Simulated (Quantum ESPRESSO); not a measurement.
A calculation with Quantum ESPRESSO 7.5 of TiPd (ASE script, structure typed inline):

File run.py:

```python
import numpy as np
from ase.calculators.espresso import Espresso, EspressoProfile
from ase import Atoms

atoms = Atoms(['Pd', 'Ti'],
              cell=[[2.81470904, 0.0, 0.0], [0.0, 2.81470904, 0.0], [0.0, 0.0, 3.86576424]],
              scaled_positions=[[0.5, 0.5, 0.5], [0.0, 0.0, 0.0]],
              pbc=True)

input_data = {
    'control': {'calculation': 'scf', 'prefix': 'pwscf', 'outdir': './tmp', 'tprnfor': True, 'tstress': True, 'disk_io': 'nowf'},
    'system': {'ecutwfc': 45.0, 'ecutrho': 360.0, 'nbnd': 21, 'occupations': 'smearing', 'smearing': 'fd', 'degauss': 0.00367493},
    'electrons': {'conv_thr': 4e-10, 'electron_maxstep': 120, 'mixing_beta': 0.5},
}
pseudopotentials = {'Ti': 'ti_pbesol_v1.4.uspp.F.UPF', 'Pd': 'pd_pbesol_v1.4.uspp.F.UPF'}
profile = EspressoProfile(command='mpirun -n 2 pw.x -nk 2', pseudo_dir='pseudo')
dft = Espresso(profile=profile, input_data=input_data, pseudopotentials=pseudopotentials, kpts=(9, 9, 7), koffset=(0, 0, 0))
atoms.calc = dft

print(f'energy {atoms.get_potential_energy():.8f} eV')
print('forces (eV/A)')
print(np.round(atoms.get_forces(), 6))
print('stress (eV/A^3, Voigt)')
print(np.round(atoms.get_stress(), 8))
print(f'Fermi level {dft.get_fermi_level():.4f} eV')
```

Potentials or basis: GBRV 1.5 PBEsol.

Command:

```sh
$ OMP_NUM_THREADS=1 python run.py
```

The cell comes from a database or a generator and needn't be the stable form of this composition.

Q: Write the same calculation in another form: native input, structure typed inline.

A: As run:

pw.in

```
&CONTROL
  calculation = 'scf'
  prefix = 'pwscf'
  outdir = './tmp'
  pseudo_dir = './pseudo'
  tprnfor = .true.
  tstress = .true.
  disk_io = 'low'
/
&SYSTEM
  ibrav = 0
  celldm(1) = 8
  nat = 2
  ntyp = 2
  ecutwfc = 45
  ecutrho = 360
  nbnd = 21
  occupations = 'smearing'
  smearing = 'fd'
  degauss = 0.00367493
/
&ELECTRONS
  conv_thr = 4d-10
  electron_maxstep = 120
  mixing_beta = 0.5
/
ATOMIC_SPECIES
Pd   106.4200 pd_pbesol_v1.4.uspp.F.UPF
Ti    47.8670 ti_pbesol_v1.4.uspp.F.UPF
CELL_PARAMETERS alat
  0.6648786507635   0.0000000000000   0.0000000000000
  0.0000000000000   0.6648786507635   0.0000000000000
  0.0000000000000   0.0000000000000   0.9131544594965
ATOMIC_POSITIONS crystal
Pd     0.5000000000    0.5000000000    0.5000000000
Ti     0.0000000000    0.0000000000    0.0000000000
K_POINTS automatic
9 9 7 0 0 0
```

File pp_density.in:

```
&INPUTPP
  prefix = 'pwscf'
  outdir = './tmp'
  filplot = 'density.dat'
  plot_num = 0
/
&PLOT
  nfile = 1
  filepp(1) = 'density.dat'
  iflag = 3
  output_format = 6
  fileout = 'density.cube'
/
```

Contents of pp_potential.in:

```
&INPUTPP
  prefix = 'pwscf'
  outdir = './tmp'
  filplot = 'potential.dat'
  plot_num = 11
/
&PLOT
  nfile = 1
  filepp(1) = 'potential.dat'
  iflag = 3
  output_format = 6
  fileout = 'potential.cube'
/
```

Potentials or basis: GBRV 1.5 PBEsol.

Run with:

```sh
$ OMP_NUM_THREADS=1 mpirun -n 2 pw.x -nk 2 -in pw.in > pw.out
$ OMP_NUM_THREADS=1 mpirun -n 1 pp.x -in pp_density.in > pp_density.out
$ OMP_NUM_THREADS=1 mpirun -n 1 pp.x -in pp_potential.in > pp_potential.out
```

Both were run:

|  | ASE script, structure typed inline | native input, structure typed inline |
| --- | --- | --- |
| Pressure | -4.0 GPa | -4.0 GPa |
| Band gap on the k mesh | none (metal or under the smearing width) | none (metal or under the smearing width) |

Keys that steer only the numerical path or the files written may differ.

Of two timed runs behind this (PBEsol single point; inputs of 2 atoms), the shorter took 43 s of wall time and the longer 44 s, on 2 MPI ranks of Intel Xeon at 2.5 GHz (Skylake/Cascade Lake). The hosts were shared, so the times are rough.
